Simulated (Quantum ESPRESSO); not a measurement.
# TePd under changes of volume

One of the cells (21.171 Å³/atom); the others are scaled copies at fixed shape and fractional positions:

```xyz
4
Lattice="4.1521 0.0000 0.0000 -2.0760 3.5958 0.0000 0.0000 0.0000 5.6719" Properties=species:S:1:pos:R:3 pbc="T T T"
Te    2.0761    1.1986    4.2539
Te    0.0000    2.3972    1.4180
Pd    0.0000    0.0000    2.8359
Pd    0.0000    0.0000    0.0000
```

```yaml
Program: Quantum ESPRESSO 7.5
Functional: r2SCAN
Potentials_or_basis: SG15 PBE 1.2
Cutoff: 952 eV
Density_cutoff: 3810 eV
k_mesh: 4 × 4 × 3
Occupations: fermi-dirac, width 0.05 eV
Spin: no spin polarisation
```

```tsv
volume (Å³/atom)	energy over the lowest point (meV/atom)	pressure (GPa)
19.900	55.76	11.0
20.324	?	?
20.747	13.71	5.0
21.171	3.73	2.5
21.594	0.00	0.3
22.018	1.82	-1.7
22.441	8.56	-3.4
```

**Question.** What does the run at 20.324 Å³/atom give?

**Answer.** Energy over the lowest point 30.77 meV/atom; pressure 7.8 GPa.

Worked out: A Birch-Murnaghan fit of order 3 (a polynomial in V^(-2/3)) to the other rows has its minimum at 21.66 Å³/atom with B0 = V·E''(V) = 105 GPa and B' = 5.1 at fixed shape and positions, which overstates the stiffness. It gives 30.73 meV/atom at 20.324 Å³/atom, against the run's 30.77, and -dE/dV = 7.9 GPa, against 7.8.

Energies are extrapolated to zero smearing.

Caveats: all runs use coarse meshes; the potentials were made for another functional, which shifts forces and pressure.

Run times: 7 timed runs behind this (r2SCAN single point; inputs of 4 atoms) needed 2.2 to 2.4 min of wall time each (median 2.3 min), on 2 MPI ranks of Intel Xeon 6975P-C (Granite Rapids). Launch command: `OMP_NUM_THREADS=1 mpirun -n 2 pw.x -nk 2 -in pw.in > pw.out`. The hosts were shared with other jobs.
